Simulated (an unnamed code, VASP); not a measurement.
One calculation of AlN, two programs

```
CELL_PARAMETERS angstrom
3.10670 0.00000 0.00000
-1.55335 2.69048 0.00000
0.00000 0.00000 4.97845
ATOMIC_POSITIONS crystal
Al 0.33333 0.66667 0.99920
Al 0.66667 0.33333 0.49920
N 0.33333 0.66667 0.38080
N 0.66667 0.33333 0.88080
```

Alike in both runs: functional r2SCAN; k mesh 9 × 9 × 6; occupations gaussian, width 0.02 eV; no spin polarisation.

The unnamed code relaxed the structure, and its values are those at the end. VASP's run is a single point on that final structure, the one shown.

```csv
,VASP,unnamed code
version,VASP 6.6.1,unnamed code
potentials or method,"VASP PAW PBE potentials, release 64 (Al, N)","scalar-relativistic, plane waves, PAW"
plane-wave cutoff (eV),520,500
valence electrons in the cell,16,16
```

|  | VASP | unnamed code | unnamed code less VASP |
| --- | --- | --- | --- |
| gap on the k mesh at the Fermi level (eV) | 4.92 | 4.88 | -0.041 |
| least direct gap on the mesh (eV) | 4.92 | 4.88 | -0.041 |
| pressure (GPa) | -0.4 | 0.0 | +0.39 |

Caveats: the PAW data sets were made with another functional, which shifts forces and pressure a little (VASP); an odd mesh through Γ misses points on the zone boundary, where band edges often lie. r2SCAN opens gaps a little over a GGA but as a rule still falls short of measured ones.

Cost of the runs:

- unnamed code: 16 s of wall time on 2 threads of an Arm Neoverse V1, started by `dft run input.yaml --threads 2 --pin off --max-ram 5120MiB --backend cpu --events-out ev --progress --plain --runs-dir out`.

Each time is that of a single run on a shared host, so it is rough. The unnamed code's time covers its whole relaxation, of 5 steps. The unnamed code was a development build. These times show the scale of the cost.
